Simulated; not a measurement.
**Migration of H in AlGa3N4**

Theory: DFT PBE, scalar-relativistic, plane waves, PAW. Settings: 420 eV cutoff, 2×2×2 k-mesh, shifted by half a step, Gaussian smearing of 0.02 eV, no spin polarisation.

In a supercell of 16 host sites with charge +1, interstitial H hops to an equivalent place, moving 3.20 Å between the relaxed ends. Climbing-image nudged elastic band at fixed cell with images 0 (start) to 6 (end), the path measured over all atoms, converged to 0.05 eV/Å; the order of the saddle wasn't checked, and the small cell leaves errors of about a tenth of an eV. Zero-point motion and tunnelling, which matter for H, are left out.

Command:

```bash
dft run input.yaml --threads 4 --pin off --max-ram 10240MiB --backend cpu --events-out ev --progress --plain --runs-dir out
```

Input:

```yaml
crystal:
  lattice:
    - [-5.1935949365, 3.1954201374, 0.00012838]
    - [5.1935949365, 3.1954201374, -0.00012838]
    - [0.0038890115, -3.1954201374, -5.5321586745]
  atoms:
    - { symbol: Al, position: [0.909997521, 0.919804737, 0.3368330894] }
    - { symbol: Al, position: [0.4169439207, 0.426309013, 0.3370703376] }
    - { symbol: Ga, position: [0.838034613, 0.3353083351, 0.6676419567] }
    - { symbol: Ga, position: [0.3319986261, 0.829350349, 0.6675412513] }
    - { symbol: Ga, position: [0.2791636834, 0.897316614, 0.176597159] }
    - { symbol: Ga, position: [0.8340617796, 0.3316557814, 0.1659279009] }
    - { symbol: Ga, position: [0.4184259579, 0.3952502248, 0.8138726776] }
    - { symbol: Ga, position: [0.9058494538, 0.9180519542, 0.8241308283] }
    - { symbol: "N", position: [0.0204403991, 0.1423341363, 0.6584431139] }
    - { symbol: "N", position: [0.5158711461, 0.6377922034, 0.6584759677] }
    - { symbol: "N", position: [0.5357079659, 0.624125369, 0.160567211] }
    - { symbol: "N", position: [0.0333632609, 0.1414199267, 0.1750206077] }
    - { symbol: "N", position: [0.6118644344, 0.2183311205, 0.8304448703] }
    - { symbol: "N", position: [0.1024247732, 0.7306391448, 0.8332942626] }
    - { symbol: "N", position: [0.6084415322, 0.2477385022, 0.3392940613] }
    - { symbol: "N", position: [0.0910840106, 0.7306844628, 0.3391767887] }
    - { symbol: H, position: [0.4077621274, 0.6777524411, 0.0892877419] }
total_charge: 1
basis:
  ecutwfc: 420
  xc_grid: 2
kpoints:
  mp_grid: { grid: [2, 2, 2], shift: [0.5, 0.5, 0.5] }
hamiltonian:
  xc: pbe
scf:
  occupations: { method: gaussian, width: 0.02 }
output:
  forces: true
neb:
  images: 5
  f_tol: 0.05
  max_iterations: 70
  order_check: false
  final_atoms:
    - { symbol: Al, position: [0.9169439207, 0.926309013, 0.3370703376] }
    - { symbol: Al, position: [0.409997521, 0.419804737, 0.3368330894] }
    - { symbol: Ga, position: [0.8319986261, 0.329350349, 0.6675412513] }
    - { symbol: Ga, position: [0.338034613, 0.8353083351, 0.6676419567] }
    - { symbol: Ga, position: [0.3340617796, 0.8316557814, 0.1659279009] }
    - { symbol: Ga, position: [0.7791636834, 0.397316614, 0.176597159] }
    - { symbol: Ga, position: [0.4058494538, 0.4180519542, 0.8241308283] }
    - { symbol: Ga, position: [0.9184259579, 0.8952502248, 0.8138726776] }
    - { symbol: "N", position: [0.0158711461, 0.1377922034, 0.6584759677] }
    - { symbol: "N", position: [0.5204403991, 0.6423341363, 0.6584431139] }
    - { symbol: "N", position: [0.5333632609, 0.6414199267, 0.1750206077] }
    - { symbol: "N", position: [0.0357079659, 0.124125369, 0.160567211] }
    - { symbol: "N", position: [0.6024247732, 0.2306391448, 0.8332942626] }
    - { symbol: "N", position: [0.1118644344, 0.7183311205, 0.8304448703] }
    - { symbol: "N", position: [0.5910840106, 0.2306844628, 0.3391767887] }
    - { symbol: "N", position: [0.1084415322, 0.7477385022, 0.3392940613] }
    - { symbol: H, position: [-0.0922378726, 0.1777524411, 0.0892877419] }
```

Course of the band:

```
iteration largest band force (eV/Å) climbing image energies over image 0 (eV)
        1                      3.032            none  0.000 0.390 1.867 2.734 1.815 0.363 0.000
        2                      2.529            none  0.000 0.116 0.805 1.861 0.762 0.106 0.000
        3                      7.696            none  0.000 0.091 0.833 1.203 0.922 0.081 0.000
        4                      1.213            none  0.000 0.055 0.291 1.084 0.264 0.051 0.000
        5                      0.698            none  0.000 0.057 0.242 1.061 0.231 0.053 0.000
        6                      0.449               3  0.000 0.059 0.180 1.057 0.172 0.055 0.000
        7                      0.192               3  0.000 0.058 0.168 1.059 0.168 0.056 0.000
        8                      0.064               3  0.000 0.059 0.166 1.059 0.161 0.057 0.000
        9                      0.060               3  0.000 0.061 0.163 1.059 0.161 0.058 0.000
       10                      0.022               3  0.000 0.060 0.164 1.059 0.161 0.058 0.000
```

Final band:

```csv
image,path (Å),E − E(0) (eV),H x (Å),H y (Å),H z (Å),force on H (eV/Å)
0,0.00,0.000,1.403,3.183,-0.494,0.01
1,0.63,0.060,1.310,2.591,-0.499,0.14
2,1.27,0.164,1.019,2.140,-0.482,0.41
3,1.90,1.059,0.920,1.596,-0.623,0.00
4,2.54,0.161,1.020,1.046,-0.477,0.39
5,3.19,0.058,1.314,0.592,-0.504,0.14
6,3.83,0.000,1.403,-0.012,-0.494,0.01
```

Barrier 1.06 eV. The run took 6 min on 4 threads of AMD EPYC (Zen 3), with other jobs on the host, peak memory 1.1 GiB.